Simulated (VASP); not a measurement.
# GaP: training a force field on the fly

GaP, F-43m (no. 216), 64 atoms in the cell. PBE, machine-learned force field trained on the fly; PAW potentials Ga, P (PBE set).

## Input

INCAR.step1:
```
PREC     = Normal         # precision mode
ENCUT    = 290            # plane-wave cutoff, eV
EDIFF    = 1E-5           # SCF threshold, eV
LREAL    = Auto         
ALGO     = Fast           # electronic algorithm
NELMIN   = 4            
NELM     = 100            # most SCF steps
ISYM     = 0            
ISMEAR   = 0              # smearing method
SIGMA    = 0.05           # smearing width, eV
LWAVE    = F              # write WAVECAR
LCHARG   = F              # write CHGCAR
IBRION   = 0              # ionic algorithm
ISIF     = 2              # what is computed and relaxed
TEBEG    = 750          
POTIM    = 2.0            # step
RANDOM_SEED= 600471 0 0   
MDALGO   = 1            
ANDERSEN_PROB= 0.1          
NSW      = 80             # ionic steps
ML_LMLFF = T            
ML_MODE  = train        
ML_CTIFOR= 1E-6         
ML_ICRITERIA= 0            
ML_NMDINT= 1             
```

INCAR.step2, as INCAR.step1 but for:
```
- TEBEG = 750
- RANDOM_SEED = 600471 0 0
- MDALGO = 1
- ANDERSEN_PROB = 0.1
- NSW = 80
- ML_CTIFOR = 1E-6
- ML_ICRITERIA = 0
- ML_NMDINT = 1
+ TEBEG = 450
+ RANDOM_SEED = 336917 0 0
+ MDALGO = 3
+ LANGEVIN_GAMMA = 10 10
+ NSW = 1500
+ TEEND = 938
+ ML_CTIFOR = 0.02
```

INCAR.step3:
```
PREC     = Normal         # precision mode
ENCUT    = 290            # plane-wave cutoff, eV
EDIFF    = 1E-5           # SCF threshold, eV
LREAL    = Auto         
ALGO     = Fast           # electronic algorithm
NELMIN   = 4            
NELM     = 100            # most SCF steps
ISYM     = 0            
ISMEAR   = 0              # smearing method
SIGMA    = 0.05           # smearing width, eV
LWAVE    = F              # write WAVECAR
LCHARG   = F              # write CHGCAR
ML_LMLFF = T            
ML_MODE  = refit         
```

INCAR.step4:
```
PREC     = Normal         # precision mode
ENCUT    = 290            # plane-wave cutoff, eV
ISYM     = 0            
ISMEAR   = 0              # smearing method
SIGMA    = 0.05           # smearing width, eV
LWAVE    = F              # write WAVECAR
LCHARG   = F              # write CHGCAR
ML_LMLFF = T            
ML_MODE  = run          
NWRITE   = 2            
IBRION   = -1             # ionic algorithm
NSW      = 0              # ionic steps
```

INCAR.step5:
```
PREC     = Normal         # precision mode
ENCUT    = 290            # plane-wave cutoff, eV
EDIFF    = 1E-5           # SCF threshold, eV
LREAL    = Auto         
ALGO     = Fast           # electronic algorithm
NELMIN   = 4            
NELM     = 100            # most SCF steps
ISYM     = 0            
ISMEAR   = 0              # smearing method
SIGMA    = 0.05           # smearing width, eV
LWAVE    = F              # write WAVECAR
LCHARG   = F              # write CHGCAR
```

INCAR.step6:
```
PREC     = Normal         # precision mode
ENCUT    = 290            # plane-wave cutoff, eV
ISYM     = 0            
ISMEAR   = 0              # smearing method
SIGMA    = 0.05           # smearing width, eV
LWAVE    = F              # write WAVECAR
LCHARG   = F              # write CHGCAR
ML_LMLFF = T            
ML_MODE  = run          
NWRITE   = 0            
IBRION   = 2              # ionic algorithm
NSW      = 300            # ionic steps
EDIFFG   = -2E-4          # ionic threshold
ISIF     = 2              # what is computed and relaxed
```

INCAR.step9, as INCAR.step6 but for:
```
- IBRION = 2
- NSW = 300
- EDIFFG = -2E-4
+ IBRION = 6
+ NFREE = 2
+ POTIM = 0.01
+ NSW = 1
+ PHON_LMC = T
+ PHON_NSTRUCT = -1
```

KPOINTS:
```
k-points
0
Gamma
  1 1 1
```

POSCAR.step1:
```
GaP
1.0
   10.9010000000      0.0000000000      0.0000000000
    0.0000000000     10.9010000000      0.0000000000
    0.0000000000      0.0000000000     10.9010000000
Ga P
32 32
Direct
   -0.0081086500     -0.0123488900      0.0080740100
    0.0018975900     -0.0034136400      0.5039425600
   -0.0052046200      0.4960201100      0.0027683900
    0.0031654600      0.4991327700      0.4921393800
    0.4952564600      0.0033724800      0.0043344200
    0.5012808300      0.0022176800      0.5055592600
    0.4889009000      0.4999230200      0.0057018800
    0.4979934400      0.4982850000      0.4966177900
    0.0041712000      0.2489804800      0.2472955700
   -0.0035258400      0.2482081800      0.7474346900
    0.0034690000      0.7467348100      0.2509262100
   -0.0017091600      0.7530209000      0.7504909500
    0.5074810100      0.2510510600      0.2470631000
    0.5014381500      0.2468339200      0.7494320500
    0.5013684300      0.7499999100      0.2463758500
    0.5024350500      0.7516217700      0.7370808100
    0.2539813800      0.0023067200      0.2547309000
    0.2507987800     -0.0030195400      0.7466867600
    0.2440295000      0.5065289200      0.2491083700
    0.2555130900      0.4997174500      0.7513289200
    0.7555159200     -0.0015944200      0.2426369000
    0.7512805300     -0.0037928600      0.7484191300
    0.7548870300      0.5006668700      0.2404407000
    0.7476799600      0.4935012500      0.7540177700
    0.2519790500      0.2494620800     -0.0122056900
    0.2505072900      0.2476211100      0.5040824500
    0.2416156400      0.7523505900      0.0023173800
    0.2473899500      0.7426725300      0.4992866400
    0.7483687800      0.2495644200     -0.0025802900
    0.7562444800      0.2566750500      0.4991896300
    0.7484028100      0.7466030800     -0.0014881700
    0.7472023300      0.7478201600      0.4927434900
    0.1176951200      0.1294573100      0.1320785400
    0.1270106200      0.1288163700      0.6202543000
    0.1237786900      0.6256239200      0.1226891300
    0.1184867100      0.6183984300      0.6227255700
    0.6230145200      0.1285038500      0.1209243900
    0.6264572200      0.1285061200      0.6281126300
    0.6253066400      0.6305262200      0.1227677200
    0.6273266000      0.6247699300      0.6284971400
    0.1331896500      0.3757128900      0.3732315800
    0.1285074100      0.3737992700      0.8748048000
    0.1290609100      0.8729047500      0.3748091900
    0.1128132000      0.8719781400      0.8777948300
    0.6242629500      0.3706430400      0.3787768800
    0.6341640500      0.3782200900      0.8736691400
    0.6180735000      0.8762272400      0.3791282900
    0.6249423300      0.8722219900      0.8764085200
    0.3769087500      0.1290910600      0.3820456800
    0.3732674600      0.1335688200      0.8820587400
    0.3766371300      0.6340491700      0.3695891800
    0.3676501900      0.6198215800      0.8831775800
    0.8790356500      0.1279242300      0.3770350400
    0.8674539000      0.1269947300      0.8779633200
    0.8699636600      0.6280786600      0.3727952800
    0.8709864600      0.6338332600      0.8714353600
    0.3755011100      0.3770334100      0.1275866700
    0.3699156900      0.3750579700      0.6199076900
    0.3818945800      0.8809886400      0.1190958800
    0.3742406800      0.8837503900      0.6245857000
    0.8759267000      0.3791456400      0.1309959000
    0.8734386500      0.3800882000      0.6310915700
    0.8753872900      0.8738187000      0.1259357600
    0.8768503600      0.8766642900      0.6209319300
```

Commands (each step's output is kept before the next begins):
```
cat potpaw_PBE.64/Ga/POTCAR potpaw_PBE.64/P/POTCAR > POTCAR
cp INCAR.step1 INCAR
cp POSCAR.step1 POSCAR
mpirun -np 8 vasp_gam > vasp.out
cp ML_ABN ../ML_AB
cp CONTCAR POSCAR
cp ../ML_AB ML_AB
cp INCAR.step2 INCAR
mpirun -np 8 vasp_gam > vasp.out
cp ML_ABN ../ML_AB
cp CONTCAR POSCAR
cp ../ML_AB ML_AB
cp INCAR.step3 INCAR
mpirun -np 8 vasp_gam > vasp.out
cp ML_FFN ../ML_FF
cp ../ML_FF ML_FF
rm ML_AB
cp INCAR.step4 INCAR
mpirun -np 8 vasp_gam > vasp.out
cp INCAR.step5 INCAR
mpirun -np 8 vasp_gam > vasp.out
cp INCAR.step6 INCAR
mpirun -np 8 vasp_gam > vasp.out
cp CONTCAR ../POSCAR.min
cp CONTCAR POSCAR
cp INCAR.step5 INCAR
mpirun -np 8 vasp_gam > vasp.out
cp INCAR.step4 INCAR
mpirun -np 8 vasp_gam > vasp.out
cp INCAR.step9 INCAR
mpirun -np 8 vasp_gam > vasp.out
cp DYNMATFULL ../DYNMATFULL
```

## Result

- Force error of the fit (eV/Å): 0.020
- Energy error of the fit (eV/atom): 0.0002

The training runs are MD at 450 to 938 K, 3.2 ps in all.

Between the last frame of the training run and the structure relaxed on the force field, the force field gives 6.988 eV and DFT 7.023 eV.

So the force field is off by 0.04 eV there.

ML_LOGFILE.step1:
```
# STATUS This line describes the overall status of each step.
# STATUS
# STATUS nstep ..... MD time step or input structure counter
# STATUS state ..... One-word description of step action
# STATUS             - "accurate"  (1) : Errors are low, force field is used
# STATUS             - "threshold" (2) : Errors exceeded threshold, structure is sampled from ab initio
# STATUS             - "learning"  (3) : Stored configurations are used for training force field
# STATUS             - "critical"  (4) : Errors are high, ab initio sampling and learning is enforced
# STATUS             - "predict"   (5) : Force field is used in prediction mode only, no error checking
# STATUS             - "predfast"  (6) : Prediction mode only, no error checking, no error estimates
# STATUS             - "interval"  (7) : Errors exceeded threshold, but too close to last sampling (ML_NMDINT)
# STATUS is ........ Integer representation of above one-word description (integer in parenthesis)
# STATUS doabin .... Perform ab initio calculation (T/F)
# STATUS iff ....... Force field available (T/F, False after startup hints to possible convergence problems)
[... 34 lines left out ...]
BEEF                   77   1.00000000E-06   7.95247343E-03   2.88101290E-03   1.00000000E-06   3.31013105E-02   2.55276004E-02
BEEF                   78   1.00000000E-06   7.69097970E-03   2.84207377E-03   1.00000000E-06   3.23098865E-02   2.55167165E-02
BEEF                   79   1.00000000E-06   7.42768454E-03   2.78380178E-03   1.00000000E-06   3.19019820E-02   2.54110619E-02
BEEF                   80   1.00000000E-06   7.47424440E-03   2.82854168E-03   1.00000000E-06   3.22306583E-02   2.54441694E-02
ERR                    77   1.41213179E-04   1.98498513E-02   1.41441967E-01
ERR                    78   1.52002333E-04   2.00858584E-02   1.45894579E-01
ERR                    79   1.34791346E-04   1.99116154E-02   1.47205560E-01
ERR                    80   1.51623505E-04   2.03288244E-02   1.47344179E-01
```

ML_LOGFILE.step2:
```
# STATUS This line describes the overall status of each step.
# STATUS
# STATUS nstep ..... MD time step or input structure counter
# STATUS state ..... One-word description of step action
# STATUS             - "accurate"  (1) : Errors are low, force field is used
# STATUS             - "threshold" (2) : Errors exceeded threshold, structure is sampled from ab initio
# STATUS             - "learning"  (3) : Stored configurations are used for training force field
# STATUS             - "critical"  (4) : Errors are high, ab initio sampling and learning is enforced
# STATUS             - "predict"   (5) : Force field is used in prediction mode only, no error checking
# STATUS             - "predfast"  (6) : Prediction mode only, no error checking, no error estimates
# STATUS             - "interval"  (7) : Errors exceeded threshold, but too close to last sampling (ML_NMDINT)
# STATUS is ........ Integer representation of above one-word description (integer in parenthesis)
# STATUS doabin .... Perform ab initio calculation (T/F)
# STATUS iff ....... Force field available (T/F, False after startup hints to possible convergence problems)
[... 34 lines left out ...]
BEEF                 1497   1.37406035E-06   2.05938026E-02   4.53430293E-03   2.00000000E-02   7.98548611E-02   6.17433717E-02
BEEF                 1498   1.34439165E-06   1.98656386E-02   4.42811682E-03   2.00000000E-02   7.88849958E-02   6.05113342E-02
BEEF                 1499   1.30510129E-06   1.89266245E-02   4.29159671E-03   2.00000000E-02   7.65893208E-02   5.86979954E-02
BEEF                 1500   1.26361871E-06   1.63815602E-02   4.00719998E-03   2.00000000E-02   6.50845370E-02   5.18239278E-02
ERR                     0   1.51098073E-04   2.05216881E-02   1.48083729E-01
ERR                  1376   2.16801269E-04   2.18729301E-02   1.81763871E-01
ERR                  1439   2.69156505E-04   2.24895070E-02   1.95590538E-01
ERR                  1500   2.61798424E-04   2.27435841E-02   2.07643743E-01
```

ML_LOGFILE.step3:
```
# STATUS This line describes the overall status of each step.
# STATUS
# STATUS nstep ..... MD time step or input structure counter
# STATUS state ..... One-word description of step action
# STATUS             - "accurate"  (1) : Errors are low, force field is used
# STATUS             - "threshold" (2) : Errors exceeded threshold, structure is sampled from ab initio
# STATUS             - "learning"  (3) : Stored configurations are used for training force field
# STATUS             - "critical"  (4) : Errors are high, ab initio sampling and learning is enforced
# STATUS             - "predict"   (5) : Force field is used in prediction mode only, no error checking
# STATUS             - "predfast"  (6) : Prediction mode only, no error checking, no error estimates
# STATUS             - "interval"  (7) : Errors exceeded threshold, but too close to last sampling (ML_NMDINT)
# STATUS is ........ Integer representation of above one-word description (integer in parenthesis)
# STATUS doabin .... Perform ab initio calculation (T/F)
# STATUS iff ....... Force field available (T/F, False after startup hints to possible convergence problems)
[... 19 lines left out ...]
# BEEF bee_max_stress ... Bayesian error estimate of stresses (max) (kB)
# BEEF bee_ave_stress ... Bayesian error estimate of stresses (average) (kB)
# BEEF              nstep       bee_energy    bee_max_force    bee_ave_force        threshold   bee_max_stress   bee_ave_stress
# BEEF                  2                3                4                5                6                7                8
# SPRSC This line shows the results of sparsification regarding the number
# SPRSC of reference structures and local reference configurations.
# SPRSC
STATUS                  0  learning  3      T      F         0         0
STATUS                  1  accurate  1      F      T         1         1
SPRSC                   0        91        91 Ga       157       157 P        150       150
ERR                     0   2.28015839E-04   2.02071927E-02   1.89703855E-01
```

VASP 6.6.1 took 973 s on 8 cores (Intel Xeon Platinum 8375C @ 2.90GHz (Ice Lake)), a shared host.
